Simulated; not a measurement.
# FeSb (P6_3/mmc): settings compared

Aim: see how the results for FeSb move with the level of theory and the settings. Levels: revPBE+D4, BLYP+D3(BJ), BLYP+D4. Tasks: relaxation of cell and atoms.

Program: an electronic-structure code. These are calculated values, not measurements. Logs are shortened: lines on timing, memory, paths and dates and some standing lists are left out, and cuts for length are marked.

## 1. The crystal as given

The structure is hexagonal, space group P6_3/mmc (No. 194). Conventional cell: a = 4.060 Å, b = 4.060 Å, c = 5.130 Å, α = 90.00°, β = 90.00°, γ = 120.00°. Sb (site symmetry -6m2) has 6 Fe at 2.67 Å as nearest neighbours. Fe (site symmetry -3m) has 2 Fe at 2.56 Å and 6 Sb at 2.67 Å as nearest neighbours.

## 2. Relaxation of cell and atoms, revPBE+D4, collinear spin, ferromagnetic start

input.yaml reads:

```yaml
crystal:
  lattice:
    - [4.06, 0.0, 0.0]
    - [-2.03, 3.5160631394, 0.0]
    - [0.0, 0.0, 5.13]
  atoms:
    - { symbol: Sb, position: [0.6666666667, 0.3333333333, 0.75] }
    - { symbol: Sb, position: [0.3333333333, 0.6666666667, 0.25] }
    - { symbol: Fe, position: [0.0, 0.0, 0.5], spin: 3.0 }
    - { symbol: Fe, position: [0.0, 0.0, 0.0], spin: 3.0 }
hamiltonian:
  xc: revpbe
  pseudopotentials: { kind: paw }
  dispersion: d4
magnetization:
  spin_polarized: true
kpoints:
  mp_grid: { grid: [8, 8, 5] }
scf:
  occupations: { method: fermi_dirac, width: 0.05 }
output:
  forces: true
  stress: true
relax:
  f_tol: 0.01
  max_steps: 40
  cell: { stress_tol: 0.05 }
```

Potentials or basis: built-in PAW.

Started as:

```bash
$ dft run input.yaml --threads 2 --pin off --max-ram 5632MiB --backend cpu --events-out ev --progress --plain --runs-dir out
```

The log of the run:

```text
Warning: RAYON_NUM_THREADS=2 ignored (pool sized by the plan → 2); use --threads N
Engine: dft, x86_64-unknown-linux-gnu
Pseudopotentials: kind: paw
Pseudopotential: Sb, paw, valence charge 15, recommended cutoff 420 eV (normal), Sb.paw
Pseudopotential: Fe, paw, valence charge 16, recommended cutoff 420 eV (normal), Fe.paw
Functional definition: revPBE
  parameter kappa = 1.245
  parameter beta = 0.06672455060314922
  exchange = pbe_x(kappa = kappa, mu = beta*pi^2/3)
  correlation = pbe_c(beta = beta)
Crystal: 4 atoms, lattice volume = 73.232 Å³
Basis set: ecut = 420 eV, 1421 PW (Γ), exchange–correlation on 60×60×72 points (8 copies of the dense FFT grid, shifted against one another)
Bands: 41, of which v1, the nominal top of the filled ones, is band 31 counted from 1 (30 counted from 0)
Symmetry: 24 space group operations
Space group: P63/mmc (ITA 194), of the structure as read, at distance tolerance 4.2e-5 Å
Magnetic group: BNS 194.263 (UNI 1493), of the structure as read, at distance tolerance 4.2e-5 Å
k-points: 30 of 320
Non-local potential: Sb, projectors of the file, l = 0: 2, l = 1: 2, l = 2: 2, l = 3: 2
Non-local potential: Fe, projectors of the file, l = 0: 3, l = 1: 2, l = 2: 3, l = 3: 1
PAW form: soft (Blöchl's): semilocal exchange-correlation on the pseudo side does not see the compensation charge
PAW frozen core: Sb, regenerated for the run's functional, and the local potential with it (the file was generated under x = pbe(κ = 0.804, μ = 0.2195149727645171), c = pbe(β = 0.06672455060314922))
PAW frozen core: Fe, regenerated for the run's functional, and the local potential with it (the file was generated under x = pbe(κ = 0.804, μ = 0.2195149727645171), c = pbe(β = 0.06672455060314922))
PAW one-centre angular grid: Sb, 590 points (default); XC on 64 Gauss nodes
PAW one-centre angular grid: Fe, 590 points (default); XC on 64 Gauss nodes
Initial density: superposition of atomic densities (chi_scale 0.1, normalization cell)
Starting moments: Σ|m| = 6 μB on 2 of 4 sites
Initial wavefunctions: pseudopotential atomic-orbital guess
Functional: x = revpbe(κ = 1.245, μ = 0.2195149727645171), c = pbe(β = 0.06672455060314922)
iter 1 solved again at ethr=1.55e-3 eV; its pass at ethr=3.10e-3 eV (dr2=9.62e-1 eV) is discarded
SCF iter   1: F=—  HF=-21949.893934 eV  |F-HF|=—  |Δ(HF+E_count)|=         —  Δρ=2.11e-2 (↑1.64e-2 ↓2.11e-2)  dr2=9.75e-1  dr2_m=7.64e-2  M=5.017 μB ∫|m|=5.622 μB  β_m=0.30  ethr=1.55e-3  ⟨swp⟩=1.0  Hψ=12732  notcnv=0
Mixer restart at iter 1: flushing history
preconditioner: auto → Kerker (q_TF=auto, 2.654 Å⁻¹)  [metal: Δε(μ)=0.003 eV  Ē_g=18.569 eV  σ=0.050 eV  W_gap=0.02  n_scr=22 (ndim 8)  ℏωp=29.4 eV  f_vac=0.000  D(μ)=6.43/eV (n_scr^D=84)]
spin=Collinear: Kerker preconditioning applied to the charge; magnetization (m = ρ↑ − ρ↓) channel mixes plain (no charge-response kernel on spin).
SCF iter   2: F=—  HF=-21950.536354 eV  |F-HF|=—  |Δ(HF+E_count)|=   6.42e-1  Δρ=2.06e-2 (↑1.33e-2 ↓2.06e-2)  dr2=9.50e-1  dr2_m=8.67e-2  M=4.806 μB ∫|m|=5.480 μB  β_m=0.65  ethr=1.55e-3  ⟨swp⟩=2.0  Hψ=3000  notcnv=0
SCF iter   3: F=—  HF=-21951.577765 eV  |F-HF|=—  |Δ(HF+E_count)|=    1.04e0  Δρ=2.15e-2 (↑1.15e-2 ↓2.15e-2)  dr2=7.52e-1  dr2_m=1.24e-1  M=4.461 μB ∫|m|=5.219 μB  β_m=0.39  ethr=1.53e-3  ⟨swp⟩=2.2  Hψ=3365  notcnv=0  defer=9
SCF iter   4: F=—  HF=-21951.800894 eV  |F-HF|=—  |Δ(HF+E_count)|=   2.23e-1  Δρ=1.17e-2 (↑8.07e-3 ↓1.17e-2)  dr2=2.58e-1  dr2_m=4.15e-2  M=4.276 μB ∫|m|=4.976 μB  β_m=0.48  ethr=1.21e-3  ⟨swp⟩=2.0  Hψ=3335  notcnv=0  defer=156
[... 107 lines left out ...]
SCF iter   5: F=-21952.192096 eV  HF=-21952.192096 eV  |F-HF|=2.18e-11  |Δ(HF+E_count)|=  7.28e-12  Δρ=7.41e-8 (↑6.60e-8 ↓7.41e-8)  dr2=1.17e-11  dr2_m=2.39e-14  M=2.264 μB ∫|m|=2.759 μB  ethr=1.00e-12  ⟨swp⟩=3.0  Hψ=7297  notcnv=0
SCF 7 converged in 5 iterations: F = -21952.192096 eV  dr2 = 1.17e-11
relax step   7: F+E_penalty+E_count = -21952.19209584 eV  Δ(F+E_penalty+E_count) = -1.103e-5 eV  max|allowed force component| = 5.898e-17 eV/Å  Δτ_max = 0.0000 Å  P = +0.001 GPa  Ω = 67.122 Å³  stress off target by 3.00e-3 GPa  SCF on the basis re-selected at this cell (its energy is not comparable with the rows above)  (5 SCF iters)
basis re-selected at this cell: Δ(F+E_penalty+E_count) = -1.103e-5 eV, ΔP = -0.000 GPa vs the last step (what re-selecting the basis moved, of the pressure what is left beyond the Pulay correction that the steps carried, after the strain that the cell walked since its last selection, with what the two solves' SCF thresholds leave and, on support functions, any second-order correction that the steps lacked; it is no measure of the basis error at this ecutwfc). This SCF's stress stands 3.00e-3 GPa from its target on what of the cell is left free (relax.cell.stress_tol is 5.00e-2 GPa) and its largest allowed force component is 5.90e-17 eV/Å (relax.f_tol is 1.00e-2 eV/Å): within both
SCF converged after 5 iterations
Magnetization: 2.2644 μB (32.1322 up, 29.8678 down)
Absolute magnetization: 2.7602 μB (∫|ρ↑−ρ↓|, with the PAW one-centre terms)
Spin contamination: 0.0801 ħ² per cell (⟨S²⟩ above its minimum at these occupations)
Per-site moments (μB) at R_I (Å): [(-0.05079625992267619, 1.0717767586536917), (-0.050796259922676355, 1.071776758653692), (1.2289333438567072, 1.0208240180884196), (1.2289333438567072, 1.0208240180884196)]
Free energy (F): -21952.192096 eV
Harris-Foulkes:  -21952.192096 eV  (|F-HF|=2.18e-11)
Internal energy: -21952.168560 eV  (E = F + TS)
E sigma→0 (E₀):  -21952.180328 eV
Entropy (-TS):   -0.023536 eV (-5.884 meV/atom)
Fermi energy:    15.941185 eV
--- Per-component energies (eV) ---
  E_band       = -663.311455
  E_kinetic    = 1129.124446
  E_local      = -7649.551048  (includes V_loc(G=0)·N_el)
  E_nonlocal   = 1164.609814
  E_hartree    = 3395.966352
  E_xc         = -516.342340
  E_vxc        = -500.677380  (∫ρ·V_xc dr)
  E_paw        = -11910.052322  (= ΣΔE_a)
  E_vpaw       = -1598.751426  (= ΣTr[D̂ρ^β])
  E_aug_tail   = 0.001692  (compensation charges beyond the density's cutoff)
  E_ewald      = -7562.477050
  E_disp       = -3.365649  (pairwise vdW)
  E_core_change = -0.082455  (= ΣΔE_core)
  E_smearing   = -0.023536  (= −TS)
  E_closure    = -0.000000  (closes the sum)
  Σ components = -21952.192096   (vs F -21952.192096, Δ=0.00e0)
--- Forces (eV/Å), atoms counted from 1 ---
  atom   1  Sb     0.00000000     0.00000000    -0.00000000
  atom   2  Sb     0.00000000    -0.00000000     0.00000000
  atom   3  Fe    -0.00000000     0.00000000    -0.00000000
  atom   4  Fe    -0.00000000    -0.00000000     0.00000000
  max |Σ_I F_I| component: 4.63e-18 eV/Å
--- Stress (GPa, compression-positive) ---
       -0.000584       0.000000      -0.000000
        0.000000      -0.000584      -0.000000
       -0.000000      -0.000000       0.003002
  P = ⅓ Tr σ = 0.0006 GPa (0.006 kbar)
--- Relaxed structure (5 steps of the walk, 5 accepted, 2 SCFs on fresh bases) ---
  F+E_penalty+E_count = -21952.19209584 eV   max|allowed force component| = 5.898e-17 eV/Å   (the final SCF, on the basis selected at the relaxed cell)
  cell:  # Å, volume = 67.1219 Å³
    - [3.9572035681805136, 7.928962256715902e-33, 2.4919456604496604e-34]
    - [-1.9786017840902568, 3.4270388179907507, 5.22829191017456e-34]
    - [3.1486899601090658e-34, 9.446069880327197e-34, 4.949449784671127]
  atoms:
    - { symbol: Sb, position: [0.6666666666666667, 0.3333333333333332, 0.7499999999999999] }
    - { symbol: Sb, position: [0.33333333333333326, 0.6666666666666666, 0.24999999999999994] }
    - { symbol: Fe, position: [-2.418096128862537e-35, -2.396414163419759e-35, 0.4999999999999999] }
    - { symbol: Fe, position: [6.421104229806383e-35, 1.5405519621984178e-34, 0.0] }
```

Run time: 31 s. Hardware: 2 threads of Intel Xeon Platinum 8375C at 2.90GHz (Ice Lake), shared host; peak memory 0.54 GiB.

What came out:

* Free energy: -21952.1921 eV
* Relaxed volume: 16.78 Å³/atom
* Relaxed cell: a = 3.957 Å, b = 3.957 Å, c = 4.949 Å, α = 90.00°, β = 90.00°, γ = 120.00°
* Space group after relaxing (to 0.05 Å): P6_3/mmc (No. 194)
* Energy gained by relaxing: 46.8 meV/atom
* Ionic steps: 7
* Pressure after relaxing: 0.0 GPa
* Net moment: 2.26 μB per cell
* Absolute moment: 2.76 μB per cell
* Site moments: Sb -0.05; Fe +1.23 μB

Step by step:
```csv
step,energy change (eV),largest force (eV/Å),volume (Å³)
1,0.0000,0.0000,73.23
2,-0.1827,0.0000,66.01
3,-0.1893,0.0000,67.51
4,-0.1905,0.0000,67.10
5,-0.1873,0.0000,67.10
6,-0.1873,0.0000,67.12
7,-0.1873,0.0000,67.12
```

Final structure:
```
Sb Fe
1.0
     3.95720    0.00000    0.00000
    -1.97860    3.42704    0.00000
     0.00000    0.00000    4.94945
Sb Fe
2 2
Direct
  0.66667 0.33333 0.75000
  0.33333 0.66667 0.25000
  0.00000 0.00000 0.50000
  0.00000 0.00000 0.00000
```

Caveat: the plane-wave basis is chosen anew once the cell has moved, so the energies of steps on either side of that aren't comparable; only a ferromagnetic start was run, and an antiferromagnetic order may lie lower in energy; the PAW data sets come from PBE, with cores solved anew for the run's functional, which leaves a small shift of forces and pressure. The run has no spin-orbit coupling, so splittings on Sb are missing.

[end of part 1 of 2]
